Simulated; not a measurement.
# HfTe2: equation of state with PBE

Crystal: HfTe2.

```xyz
3
Lattice="3.9924 0.0000 0.0000 -1.9962 3.4575 0.0000 0.0000 0.0000 7.0324" Properties=species:S:1:pos:R:3 pbc="T T T"
Hf    0.0000    0.0000    0.0000
Te    1.9962    1.1525    5.2933
Te    0.0000    2.3050    1.7391
```

The cell is a database's computed one.

```
Program             : unnamed code
Task                : equation of state
Functional          : PBE
Potentials or basis : built-in PAW accurate
Cutoff              : 620 eV
Density cutoff      : 2480 eV
k mesh              : 8 × 8 × 4
Occupations         : fermi-dirac, width 0.05 eV
Spin                : no spin polarisation
```

- Equilibrium volume: 32.75 Å³/atom
- Bulk modulus at fixed shape and positions: 58 GPa
- Pressure derivative of the bulk modulus: 4.1

Energy against volume, from the lowest point:
| volume (Å³/atom) | energy (meV/atom) |
| --- | --- |
| 30.416 | 33.44 |
| 31.063 | 16.67 |
| 31.711 | 5.87 |
| 32.358 | 0.48 |
| 33.005 | 0.00 |
| 33.652 | 3.94 |
| 34.299 | 11.87 |

All runs of the series together: 70 s on 2 threads of Arm Neoverse V1, with other jobs on the host.

Caveat: the cell was scaled at fixed shape and fractional positions, which overstates the stiffness of a crystal with free parameters, most of all of layers and chains; this functional lacks dispersion, which binds the layers, so the pressure and a relaxed spacing across them are unreliable. Spin-orbit coupling is left out, which matters for the levels of Hf, Te.
